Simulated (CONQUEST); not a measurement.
**TaS2 under changes of volume**

One of the cells (18.984 Å³/atom); the others are scaled copies at fixed shape and fractional positions:

```
Ta S
1.0
     3.35000    0.00000    0.00000
     0.00000    5.80237    0.00000
     0.00000    0.00000    5.86000
Ta S
2 4
Cartesian
  0.0000 0.0000 0.0000
  1.6750 2.9012 0.0000
  0.0000 1.9341 1.4650
  1.6750 4.8353 1.4650
  0.0000 3.8682 4.3950
  1.6750 0.9671 4.3950
```

| Quantity | Value |
| --- | --- |
| Program | CONQUEST 1.3 |
| Functional | PBEsol |
| Potentials or basis | PseudoDojo NC PBEsol, DZP, grid of 32 × 60 × 60 points |
| k mesh | 8 × 5 × 5 |
| Occupations | fermi-dirac, width 0.05 eV |
| Spin | no spin polarisation |

| volume (Å³/atom) | energy over the lowest point (meV/atom) | pressure (GPa) | largest force (eV/Å) |
| --- | --- | --- | --- |
| 17.845 | 86.70 | 16.5 | 2.397 |
| 18.225 | 52.76 | 12.2 | 1.954 |
| 18.605 | ? | ? | ? |
| 18.984 | 11.37 | 5.5 | 1.178 |
| 19.364 | 2.26 | 2.4 | 0.839 |
| 19.744 | 0.00 | -0.4 | 0.510 |
| 20.123 | 3.78 | -2.7 | 0.217 |

Task: What does the run at 18.605 Å³/atom give?

Result: Energy over the lowest point 28.14 meV/atom; pressure 8.7 GPa; largest force 1.553 eV/Å.

Worked out: A Birch-Murnaghan fit of order 3 (a polynomial in V^(-2/3)) to the other rows has its minimum at 19.69 Å³/atom with B0 = V·E''(V) = 136 GPa and B' = 4.1 at fixed shape and positions, which overstates the stiffness. It gives 27.91 meV/atom at 18.605 Å³/atom, against the run's 28.14, and -dE/dV = 8.7 GPa, against 8.7.

Energies are extrapolated to zero smearing.

Caveats: this functional lacks dispersion, which binds the layers, so the pressure and a relaxed spacing across them are unreliable; the basis of atomic orbitals isn't converged, which shifts pressures, moduli and gaps; forces of over 1 eV/Å show positions far from the minimum, so gaps and moduli don't describe the material at rest (some runs).

Cost: 7 timed runs behind this (PBEsol equation of state) needed 69 to 74 s of wall time each (median 72 s), on one thread of Intel Xeon Platinum 8488C (Sapphire Rapids). Launch command: `OMP_NUM_THREADS=1 Conquest`. The hosts were shared with other jobs, which can slow a run.
